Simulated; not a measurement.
Runs of the program on Mo. The structure is cubic, space group Im-3m (No. 229). The conventional cell has a = 3.168 Å, b = 3.168 Å, c = 3.168 Å, α = 90.00°, β = 90.00°, γ = 90.00°. Mo (site symmetry m-3m) is surrounded by 8 Mo at 2.74 Å.

| level | cutoff (eV) | pressure (GPa) |
| --- | --- | --- |
| r2SCAN | 249 | -4.5 |
| LDA | 248 | -14.1 |
| PBEsol | 249 | (a) |
| PBE | 249 | -1.9 |

Alike in all rows: task band structure; potentials or basis all-electron LAPW, scalar-relativistic; no spin polarisation; cell as given; k mesh 12 × 12 × 12; smearing fermi-dirac 0.05 eV; basis error allowed 0.001 eV/atom.

Fill in the values left out.

(a) -9.6.

Run times: 4 timed runs behind this needed 16 to 20 s of wall time each, on one thread of Intel Xeon at 2.5 GHz (Skylake/Cascade Lake). The hosts were shared with other jobs. The program was a development build.
